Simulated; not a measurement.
**Ti2Pd: response to strain**

Ti2Pd is deformed so: equal xx and yy strain of -1 %. What stress and forces result, by LAPW, PAW and all-electron datasets made for the crystal?

Program: an electronic-structure code. Level of theory: DFT PBEsol, scalar-relativistic. These are calculated values, not measurements.

## Step 1: Starting point

The structure is tetragonal, space group I4/mmm (No. 139). Conventional cell: a = 3.090 Å, b = 3.090 Å, c = 10.054 Å, α = 90.00°, β = 90.00°, γ = 90.00°. Around Ti (site symmetry 4mm) lie 4 Pd at 2.71 Å and 9 Ti at 2.84 to 3.22 Å. Pd (site symmetry 4/mmm) has 8 Ti at 2.71 Å and 4 Pd at 3.09 Å as nearest neighbours.

Structure file:

```
CELL_PARAMETERS angstrom
-1.54500 1.54500 5.02700
1.54500 -1.54500 5.02700
1.54500 1.54500 -5.02700
ATOMIC_POSITIONS crystal
Ti 0.34000 0.34000 0.00000
Ti 0.66000 0.66000 0.00000
Pd 0.00000 0.00000 0.00000
```

Atoms are numbered in the order of the input: Ti1, Ti2, Pd3.

## Step 2: After the deformation

Space group I4/mmm before, I4/mmm after.

## Step 3: All-electron LAPW

input.yaml

```yaml
crystal:
  lattice:
    - [-1.52955, 1.52955, 5.027]
    - [1.52955, -1.52955, 5.027]
    - [1.52955, 1.52955, -5.027]
  atoms:
    - { symbol: Ti, position: [0.34, 0.34, 0.0] }
    - { symbol: Ti, position: [0.66, 0.66, 0.0] }
    - { symbol: Pd, position: [0.0, 0.0, 0.0] }
kpoints:
  mp_grid: { grid: [16, 16, 16] }
  band_path:
    path:
      - [0.0, 0.0, 0.0]
      - [0.0, 0.0, 0.5]
      - [0.25, 0.25, 0.25]
      - [0.0, 0.5, 0.0]
      - [0.0, 0.0, 0.0]
      - [0.5, 0.5, -0.5]
      - [0.2731445955, 0.7268554045, -0.2731445955]
      - [-0.2731445955, 0.2731445955, 0.2731445955]
      - [0.0, 0.0, 0.0]
    npoints: 5
scf:
  occupations: { method: fermi_dirac, width: 0.05 }
hamiltonian:
  xc: pbesol
  pseudopotentials: { kind: all_electron, lapw: { basis_error: 0.0005 } }
output:
  forces: true
  stress: true
  eigenvalues: true
```

The run is started by

```
dft run input.yaml --threads 1 --pin off --max-ram 4096MiB --backend cpu --events-out ev --progress --plain --runs-dir out
```

Log:

```text
LAPW: plane waves up to 8.640 Å⁻¹, error target 5.0e-4 eV per atom; small_component_spin mean_spin; Ti in spheres of 1.316 Å, 12 of its electrons in bands, Dirac shells []; Pd in spheres of 1.380 Å, 28 of its electrons in bands, Dirac shells []
Engine: dft
Pseudopotentials: kind: all_electron
Pseudopotential: Ti, LAPW, valence charge 12, Koelling and Harmon's equation, gaussian nucleus
Pseudopotential: Pd, LAPW, valence charge 28, Koelling and Harmon's equation, gaussian nucleus
Functional definition: PBEsol
  exchange = pbesol_x
  correlation = pbesol_c
Crystal: 3 atoms, lattice volume = 47.043 Å³
Basis set: ecut = 284.41805710218426 eV, 525 PW (Γ), FFT grids on a1+a3, a2+a3, a3, exchange–correlation at level 2
Bands: 32, of which v1, the nominal top of the filled ones, is band 26 counted from 1 (25 counted from 0)
Symmetry: 16 space group operations
Space group: I4/mmm (ITA 139), of the structure as read, at distance tolerance 3.6e-5 Å
k-points: 349 of 4096
Non-local potential: Ti, projectors of the file, none
Non-local potential: Pd, projectors of the file, none
Initial density: superposition of atomic densities (chi_scale 0.1, normalization cell, long waves kept (reshape's long-wave potential 0.01 eV rms))
Initial wavefunctions: plane waves of lowest kinetic energy (no species holds an atomic orbital)
Functional: x = pbesol(κ = 0.804, μ = 0.12345679012345678), c = pbesol(β = 0.046)
SCF iter   1: F=—  HF=-183666.472791 eV  |F-HF|=—  |Δ(HF+E_count)|=         —  Δρ=2.00e-1  dr2=5.81e1  ethr=1.00e-1  ⟨swp⟩=2.1  Hψ=48400  notcnv=0
preconditioner: auto → Kerker (q_TF=auto, 2.774 Å⁻¹)  [metal: Δε(μ)=0.005 eV  Ē_g=3.844 eV  σ=0.050 eV  W_gap=0.02  n_scr=12 (ndim 8)  ℏωp=23.0 eV  f_vac=0.000  D(μ)=2.30/eV (n_scr^D=24)]
SCF iter   2: F=—  HF=-183687.478599 eV  |F-HF|=—  |Δ(HF+E_count)|=    2.10e1  Δρ=1.44e-1  dr2=2.41e1  ethr=1.00e-1  ⟨swp⟩=2.3  Hψ=34361  notcnv=0
SCF iter   3: F=—  HF=-183661.626276 eV  |F-HF|=—  |Δ(HF+E_count)|=    2.59e1  Δρ=7.19e-2  dr2=4.29e0  ethr=4.63e-2  ⟨swp⟩=2.0  Hψ=34202  notcnv=0
SCF iter   4: F=—  HF=-183658.142283 eV  |F-HF|=—  |Δ(HF+E_count)|=    3.48e0  Δρ=6.22e-2  dr2=5.46e0  ethr=8.25e-3  ⟨swp⟩=3.0  Hψ=35074  notcnv=0
SCF iter   5: F=—  HF=-183657.138145 eV  |F-HF|=—  |Δ(HF+E_count)|=    1.00e0  Δρ=1.77e-2  dr2=4.58e-1  ethr=8.25e-3  ⟨swp⟩=2.0  Hψ=34202  notcnv=0
SCF iter   6: F=—  HF=-183657.027205 eV  |F-HF|=—  |Δ(HF+E_count)|=         —  Δρ=6.92e-3  dr2=6.80e-2  ethr=8.81e-4  ⟨swp⟩=2.0  Hψ=35645  notcnv=0
the basis was enlarged: its passes take 169.6 KiB over the memory plan, 1 of 1 planned eigensolver slots
SCF iter   7: F=—  HF=-183657.023699 eV  |F-HF|=—  |Δ(HF+E_count)|=   3.51e-3  Δρ=5.88e-3  dr2=4.18e-2  ethr=1.31e-4  ⟨swp⟩=2.0  Hψ=34117  notcnv=0
iter 8 solved again at ethr=3.75e-6 eV; its pass at ethr=8.05e-5 eV (dr2=1.95e-3 eV) is discarded
SCF iter   8: F=—  HF=-183657.010781 eV  |F-HF|=—  |Δ(HF+E_count)|=   1.29e-2  Δρ=1.42e-3  dr2=1.95e-3  ethr=3.75e-6  ⟨swp⟩=2.0  Hψ=56939  notcnv=0
SCF iter   9: F=—  HF=-183657.010344 eV  |F-HF|=—  |Δ(HF+E_count)|=   4.36e-4  Δρ=5.14e-4  dr2=2.58e-4  ethr=3.75e-6  ⟨swp⟩=2.0  Hψ=34022  notcnv=0
SCF iter  10: F=—  HF=-183657.010300 eV  |F-HF|=—  |Δ(HF+E_count)|=   4.42e-5  Δρ=2.39e-4  dr2=6.35e-5  ethr=4.97e-7  ⟨swp⟩=2.0  Hψ=34021  notcnv=0
SCF iter  11: F=—  HF=-183657.010282 eV  |F-HF|=—  |Δ(HF+E_count)|=   1.83e-5  Δρ=5.47e-5  dr2=3.14e-6  ethr=1.22e-7  ⟨swp⟩=2.0  Hψ=34021  notcnv=0
iter 12 did not close the SCF: its close was put off for a basis of augmented plane waves that was refined there (scf_convergence_deferred on its scf_iter line)
SCF iter  12: F=-183657.010281 eV  HF=-183657.010281 eV  |F-HF|=7.36e-8  |Δ(HF+E_count)|=   7.65e-7  Δρ=8.42e-6  dr2=6.81e-8  ethr=6.04e-9  ⟨swp⟩=2.0  Hψ=34021  notcnv=0
SCF iter  13: F=—  HF=-183657.010289 eV  |F-HF|=—  |Δ(HF+E_count)|=         —  Δρ=4.28e-6  dr2=2.84e-8  ethr=1.31e-10  ⟨swp⟩=2.0  Hψ=34025  notcnv=0
the basis was enlarged: its passes take 233.7 KiB over the memory plan, 1 of 1 planned eigensolver slots
SCF iter  14: F=-183657.010289 eV  HF=-183657.010289 eV  |F-HF|=1.34e-9  |Δ(HF+E_count)|=   3.35e-9  Δρ=8.73e-7  dr2=7.78e-10  ethr=5.46e-11  ⟨swp⟩=2.0  Hψ=34021  notcnv=0
SCF 1 converged in 14 iterations: F = -183657.010289 eV  dr2 = 7.78e-10
NSCF: frozen V_eff on 41 k-points
SCF converged after 14 iterations
Free energy (F): -183657.010289 eV
Harris-Foulkes:  -183657.010289 eV  (|F-HF|=1.34e-9)
Internal energy: -183656.993759 eV  (E = F + TS)
E sigma→0 (E₀):  -183657.002024 eV
Entropy (-TS):   -0.016530 eV (-5.510 meV/atom)
Fermi energy:    17.279998 eV
--- Per-component energies (eV) ---
  E_band       = -3511.987213
  E_kinetic    = 190074.577699
  E_xc         = -6099.286133
  E_electrostatic = -367632.285326  (all electrons and nuclei)
  E_smearing   = -0.016530  (= −TS)
  E_closure    = 0.000000  (closes the sum)
  E_atoms      = -183636.757816  (free atoms, spherical and without spin; not in F)
  Σ components = -183657.010289   (vs F -183657.010289, Δ=0.00e0)
  Basis errors (estimates in eV, not in F): energy 9.8e-5 per atom: plane waves 8.1e-5 (4.2e-5 summed), levels above the bands 1.7e-23, relativity 1.2e-8, radial functions 1.7e-5, core shells 3.9e-7; eigenvalues (radial functions only) 7.0e-7; not estimated: angular momenta, meshes, grids; target (lapw.basis_error) 5.0e-4; muffin-tin radii Ti 1.316 Å, Pd 1.380 Å
--- Forces (eV/Å), atoms counted from 1 ---
  atom   1  Ti     0.00000000    -0.00000000    -0.68169912
  atom   2  Ti     0.00000000     0.00000000     0.68169912
  atom   3  Pd    -0.00000000     0.00000000     0.00000000
  max |Σ_I F_I| component: 3.47e-18 eV/Å
--- Stress (GPa, compression-positive) ---
        0.370155       0.000000       0.000000
        0.000000       0.370155       0.000000
        0.000000       0.000000      -1.814051
  P = ⅓ Tr σ = -0.3579 GPa (-3.579 kbar)
--- Band table (eV; the first three rows and the last of 349) ---
  k-point 0: bands = ["-308.3913", "-308.3884", "-308.3758", "-308.3758", "-308.3712", "-67.9734", "-39.4152", "-39.2958", "-33.7111", "-33.6883", "-33.6883", "-15.9500", "-15.6893", "-15.6893", "-15.5551", "-15.4955", "-15.4955", "10.1413", "12.1875", "12.3504", "13.9739", "13.9739", "14.3925", "14.5982", "15.7905", "18.1448", "18.3591", "18.5520", "18.5520", "19.1867", "19.1867", "19.3987"]
  k-point 1: bands = ["-308.3913", "-308.3884", "-308.3758", "-308.3758", "-308.3712", "-67.9731", "-39.4114", "-39.2961", "-33.7110", "-33.6907", "-33.6905", "-15.9464", "-15.7028", "-15.6991", "-15.5442", "-15.5095", "-15.5013", "10.2961", "12.2517", "12.4250", "13.8342", "13.8931", "14.3121", "14.8300", "15.8905", "17.9001", "18.3555", "18.3766", "18.5451", "18.7998", "19.2183", "19.4285"]
  k-point 2: bands = ["-308.3913", "-308.3884", "-308.3758", "-308.3758", "-308.3712", "-67.9722", "-39.4007", "-39.2968", "-33.7105", "-33.6976", "-33.6969", "-15.9374", "-15.7303", "-15.7271", "-15.5474", "-15.5242", "-15.5176", "10.7426", "12.4437", "12.6342", "13.6004", "13.7032", "14.0811", "15.2993", "16.1174", "17.3545", "18.1233", "18.3384", "18.5568", "18.6428", "19.1881", "19.3092"]
  k-point 348: bands = ["-308.3913", "-308.3884", "-308.3758", "-308.3758", "-308.3712", "-67.9734", "-39.4116", "-39.2997", "-33.7106", "-33.6883", "-33.6883", "-15.8700", "-15.6912", "-15.6912", "-15.6395", "-15.4934", "-15.4934", "11.1477", "12.0726", "12.5013", "12.5403", "13.9382", "13.9382", "14.4139", "16.5207", "17.6483", "17.6662", "17.8956", "17.8956", "19.1146", "19.8765", "20.3771"]
```

Wall time 2.6 min (1 thread of Intel Xeon Platinum 8488C (Sapphire Rapids), shared host); peak memory 1.6 GiB.

In short: pressure -0.36 GPa; no gap; largest force 0.682 eV/Å.

## Step 4: Frozen-core PAW

input.yaml

```yaml
crystal:
  lattice:
    - [-1.52955, 1.52955, 5.027]
    - [1.52955, -1.52955, 5.027]
    - [1.52955, 1.52955, -5.027]
  atoms:
    - { symbol: Ti, position: [0.34, 0.34, 0.0] }
    - { symbol: Ti, position: [0.66, 0.66, 0.0] }
    - { symbol: Pd, position: [0.0, 0.0, 0.0] }
kpoints:
  mp_grid: { grid: [16, 16, 16] }
scf:
  occupations: { method: fermi_dirac, width: 0.05 }
hamiltonian:
  xc: pbesol
  pseudopotentials: { kind: paw }
output:
  forces: true
  stress: true
  eigenvalues: true
  efg: { contact_densities: true }
```

The run is started by

```
dft run input.yaml --threads 1 --pin off --max-ram 4096MiB --backend cpu --events-out ev --progress --plain --runs-dir out
```

Log:

```text
basis.fft_grid_basis auto: the FFT boxes are laid along the combinations [[1, 0, 1], [0, 1, 1], [0, 0, 1]] of the cell's own vectors, 3.059, 3.059 and 5.473 Å long. The dense box has 24×24×40 points. Along the cell's own vectors, as sized, it would have 40×40×40, 2.78 times as many. Of the 16 symmetry operations that the crystal satisfies within crystal.symmetry.tolerance (time reversal apart; of a slab, those that keep its plane) the dense box along the cell's own vectors carries 16, and the one as laid loses 12 of those. basis.fft_grid_basis: typed keeps the cell's own vectors: state it where this run's energies or levels are differenced outside the engine with another run's, or held beside a run that keeps those vectors.
Pd: output.efg is read without spin–orbit coupling, which moves field gradients at and beside such atoms by some per cent and up to a factor of two; PAW files take it under magnetization.noncollinear and magnetization.spin_orbit
[... 1 set-up line as earlier in the session ...]
Pseudopotentials: kind: paw
Pseudopotential: Ti, paw, valence charge 12, recommended cutoff 420 eV (normal)
Pseudopotential: Pd, paw, valence charge 18, recommended cutoff 420 eV (normal)
[... 3 set-up lines as earlier in the session ...]
Crystal: 3 atoms, lattice volume = 47.043 Å³
Basis set: ecut = 420 eV, 933 PW (Γ), FFT grids on a1+a3, a2+a3, a3, exchange–correlation on 48×48×80 points (8 copies of the dense FFT grid, shifted against one another)
Bands: 26, of which v1, the nominal top of the filled ones, is band 21 counted from 1 (20 counted from 0)
[... 2 set-up lines as earlier in the session ...]
k-points: 349 of 4096
Non-local potential: Ti, projectors of the file, l = 0: 3, l = 1: 2, l = 2: 3, l = 3: 1
Non-local potential: Pd, projectors of the file, l = 0: 2, l = 1: 2, l = 2: 2, l = 3: 1
PAW form: soft (Blöchl's): semilocal exchange-correlation on the pseudo side does not see the compensation charge
PAW frozen core: Ti, regenerated for the run's functional, and the local potential with it (the file was generated under x = pbe(κ = 0.804, μ = 0.2195149727645171), c = pbe(β = 0.06672455060314922))
PAW frozen core: Pd, regenerated for the run's functional, and the local potential with it (the file was generated under x = pbe(κ = 0.804, μ = 0.2195149727645171), c = pbe(β = 0.06672455060314922))
PAW one-centre angular grid: Ti, 590 points (default); XC on 64 Gauss nodes
PAW one-centre angular grid: Pd, 590 points (default); XC on 64 Gauss nodes
Initial density: superposition of atomic densities (neutral atoms: chi_scale 0, normalization atom), corrected by the library's trained network
Initial wavefunctions: pseudopotential atomic-orbital guess
[... 1 set-up line as earlier in the session ...]
SCF iter   1: F=—  HF=-11855.823106 eV  |F-HF|=—  |Δ(HF+E_count)|=         —  Δρ=8.94e-3  dr2=4.91e-2  ethr=1.77e-3  ⟨swp⟩=3.9  Hψ=30896  notcnv=0
preconditioner: auto → Kerker (q_TF=auto, 2.677 Å⁻¹)  [metal: Δε(μ)=0.008 eV  Ē_g=4.360 eV  σ=0.050 eV  W_gap=0.04  n_scr=12 (ndim 8)  ℏωp=23.0 eV  f_vac=0.000  D(μ)=1.95/eV (n_scr^D=12)]
SCF iter   2: F=—  HF=-11855.815871 eV  |F-HF|=—  |Δ(HF+E_count)|=   7.23e-3  Δρ=4.13e-3  dr2=1.83e-2  ethr=1.17e-4  ⟨swp⟩=2.6  Hψ=15594  notcnv=0
SCF iter   3: F=—  HF=-11855.812643 eV  |F-HF|=—  |Δ(HF+E_count)|=   3.23e-3  Δρ=1.15e-3  dr2=2.40e-3  ethr=4.35e-5  ⟨swp⟩=2.1  Hψ=12385  notcnv=0
SCF iter   4: F=—  HF=-11855.812129 eV  |F-HF|=—  |Δ(HF+E_count)|=   5.14e-4  Δρ=2.85e-4  dr2=8.13e-5  ethr=5.72e-6  ⟨swp⟩=2.0  Hψ=12194  notcnv=0
SCF iter   5: F=—  HF=-11855.812114 eV  |F-HF|=—  |Δ(HF+E_count)|=   1.54e-5  Δρ=7.65e-5  dr2=2.10e-6  ethr=1.94e-7  ⟨swp⟩=2.0  Hψ=11407  notcnv=0
SCF iter   6: F=—  HF=-11855.812114 eV  |F-HF|=—  |Δ(HF+E_count)|=   1.07e-7  Δρ=1.76e-5  dr2=1.40e-7  ethr=4.99e-9  ⟨swp⟩=2.6  Hψ=15073  notcnv=0
SCF iter   7: F=-11855.812114 eV  HF=-11855.812114 eV  |F-HF|=1.03e-9  |Δ(HF+E_count)|=   1.20e-8  Δρ=3.37e-6  dr2=4.53e-9  ethr=2.38e-10  ⟨swp⟩=4.7  Hψ=31446  notcnv=0
SCF 1 converged in 7 iterations: F = -11855.812114 eV  dr2 = 4.53e-9
SCF converged after 7 iterations
Free energy (F): -11855.812114 eV
Harris-Foulkes:  -11855.812114 eV  (|F-HF|=1.03e-9)
Internal energy: -11855.795579 eV  (E = F + TS)
E sigma→0 (E₀):  -11855.803847 eV
Entropy (-TS):   -0.016534 eV (-5.511 meV/atom)
Fermi energy:    16.445251 eV
--- Per-component energies (eV) ---
  E_band       = -463.277216
  E_kinetic    = 1060.171966
  E_local      = -3600.869686  (includes V_loc(G=0)·N_el)
  E_nonlocal   = 234.783495
  E_hartree    = 1484.383557
  E_xc         = -363.055982
  E_vxc        = -456.789422  (∫ρ·V_xc dr)
  E_paw        = -5728.674840  (= ΣΔE_a)
  E_vpaw       = -669.339580  (= ΣTr[D̂ρ^β])
  E_aug_tail   = 0.000433  (compensation charges beyond the density's cutoff)
  E_ewald      = -4943.115814
  E_core_change = 0.581293  (= ΣΔE_core)
  E_smearing   = -0.016534  (= −TS)
  E_closure    = -0.000000  (closes the sum)
  Σ components = -11855.812114   (vs F -11855.812114, Δ=0.00e0)
--- Forces (eV/Å), atoms counted from 1 ---
  atom   1  Ti     0.00000000     0.00000000    -0.68258563
  atom   2  Ti     0.00000000     0.00000000     0.68258563
  atom   3  Pd    -0.00000000     0.00000000     0.00000000
  max |Σ_I F_I| component: 1.11e-16 eV/Å
--- Stress (GPa, compression-positive) ---
        0.389921       0.000000      -0.000000
        0.000000       0.389921      -0.000000
        0.000000       0.000000      -1.792653
  P = ⅓ Tr σ = -0.3376 GPa (-3.376 kbar)
--- PAW observables at the nuclei: V_zz in 10²¹ V/m², potentials from the cell's mean, atoms counted from 1 ---
  atom   1  Ti V_zz =    +1.547657   η = 0.0000   by run symmetry: allowed
            electrostatic potential = -2534.483530 V   contact ρ = 56644.295497 e/Å³
  atom   2  Ti V_zz =    +1.547657   η = 0.0000   by run symmetry: allowed
            electrostatic potential = -2534.483530 V   contact ρ = 56644.295497 e/Å³
  atom   3  Pd V_zz =    -5.304669   η = 0.0000   by run symmetry: allowed
            electrostatic potential = -7250.245789 V   contact ρ = 864391.296224 e/Å³
--- Band table (eV; the first three rows and the last of 349) ---
  k-point 0: bands = ["-68.8212", "-40.2496", "-40.1303", "-34.5540", "-34.5317", "-34.5317", "-16.7833", "-16.5222", "-16.5222", "-16.3882", "-16.3285", "-16.3285", "9.3078", "11.3555", "11.5178", "13.1394", "13.1394", "13.5575", "13.7643", "14.9561", "17.3095", "17.5240", "17.7174", "17.7174", "18.3523", "18.3523"]
  k-point 1: bands = ["-68.8209", "-40.2458", "-40.1305", "-34.5539", "-34.5341", "-34.5338", "-16.7797", "-16.5358", "-16.5321", "-16.3773", "-16.3424", "-16.3342", "9.4627", "11.4196", "11.5924", "13.0001", "13.0588", "13.4772", "13.9958", "15.0560", "17.0651", "17.5205", "17.5420", "17.7105", "17.9650", "18.3839"]
  k-point 2: bands = ["-68.8199", "-40.2350", "-40.1313", "-34.5534", "-34.5409", "-34.5402", "-16.7707", "-16.5634", "-16.5601", "-16.3804", "-16.3572", "-16.3505", "9.9095", "11.6113", "11.8014", "12.7665", "12.8691", "13.2465", "14.4650", "15.2828", "16.5198", "17.2887", "17.5036", "17.7223", "17.8078", "18.3535"]
  k-point 348: bands = ["-68.8212", "-40.2460", "-40.1341", "-34.5536", "-34.5317", "-34.5317", "-16.7032", "-16.5242", "-16.5242", "-16.4728", "-16.3262", "-16.3262", "10.3159", "11.2407", "11.6671", "11.7078", "13.1038", "13.1038", "13.5789", "15.6857", "16.8133", "16.8315", "17.0611", "17.0611", "18.2801", "19.0421"]
```

Run time: 14 s. Hardware: 1 thread of Intel Xeon Platinum 8488C (Sapphire Rapids), shared host; peak memory 0.67 GiB.

Read from it: pressure -0.34 GPa; no gap; largest force 0.683 eV/Å; Vzz Ti1 1.55 (η = 0.00), Pd3 -5.30 (η = 0.00) (10²¹ V/m²).

(Continued in part 2 of 2.)
